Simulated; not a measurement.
## InAg3: pressure against volume

InAg3, Pm-3m, a = 4.235 Å. The structure is a COD entry; whether it is the stable form wasn't checked. The program: PBE, PAW, 420 eV, Γ-centred 10×10×10 mesh on 4 atoms, Gaussian smearing 0.10 eV; no spin polarisation. Symmetry fixes shape and atoms, so the cell is only scaled; pressure is positive in compression.

| V (Å³/atom) | P (GPa) |
| --- | --- |
| 16.709 | 14.71 |
| 17.279 | 9.79 |
| 17.849 | 5.80 |
| 18.418 | ? |
| 18.988 | 0.00 |
| 19.558 | -2.14 |
| 20.127 | -3.91 |
| 20.887 | -5.77 |

Q: Take V0 = 18.988 Å³/atom, fit the third-order Birch–Murnaghan form to the other rows, and predict the missing pressure.

A: With the Eulerian strain f = ½[(V0/V)^(2/3) − 1] and y = P/[3f(1 + 2f)^(5/2)], the form is the line y = B0 + 1.5 B0 (B0′ − 4) f. Rows (f, y): 0.04449, 89.1; 0.03245, 85.9; 0.02105, 82.8; -0.00976, 76.8; -0.01905, 75.4; -0.03078, 73.2. Means f = 0.006400, y = 80.533; Σ(Δf)² = 0.004635, ΣΔfΔy = 0.9629; the slope is their ratio. y = 79.20 + 207.7 f GPa, so B0 = 79.2 GPa and B0′ = 4 + 2 × (207.7)/(3 × 79.20) = 5.75. At V = 18.418, f = 0.01026, y = 81.33 and P = 2.63 GPa. The run gave 2.59 GPa, so the fit is 0.04 GPa too high, within the rms miss on the fitted rows (0.05 GPa).

Wall time of the runs with 4 atoms in the input, where recorded: PBE single point (7 runs), 5.6 to 6.7 s each; PBE cell relaxation, 51 s. They ran on one thread (processor not recorded). This isn't a like-for-like benchmark. The program was a development build.
